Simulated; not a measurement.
**MnGa₄: how the energy converges with the cutoff**

MnGa₄, P1, a = 4.697 Å, b = 4.775 Å, c = 4.660 Å, α, β, γ = 109.8°, 108.3°, 109.6°. The program: PBEsol, PAW, cutoff varied, Γ-centred 8×8×8 mesh on 5 atoms, Gaussian smearing 0.10 eV; collinear spin, largest moment 0.6 μB. Single points at one geometry with displaced atoms, the cutoff alone changed; ΔE is the energy at zero smearing over the run at 420 eV. The runs up to 350 eV lie under the cutoff recommended for these PAW datasets.

```
cutoff (eV)  ΔE (meV/atom)
        200              ?
        250        1334.27
        300         136.64
        350           8.11
```

Assume ΔE falls exponentially with the cutoff, fit y = ln ΔE against x, the cutoff in eV, to the other rows, and predict the missing value.

y = 7.196, 4.917, 2.093. Means x = 300.0, y = 4.7353; Σ(Δx)² = 5000, ΣΔxΔy = -255.2; the slope is their ratio. y = 20.04 − 0.05103 x, a factor of ten per 45 eV. At 200 eV this gives ΔE = 18657.43 meV/atom. The run gave 8421.42, a ratio of 2.22. Between neighbouring rows the decay runs from a factor of ten per 41 eV to one per 62 eV, so one exponential is only a rough guide.

Cost: 5 runs of about 15 core-minutes in all, on Intel Xeon Platinum 8488C (Sapphire Rapids) (shared hosts).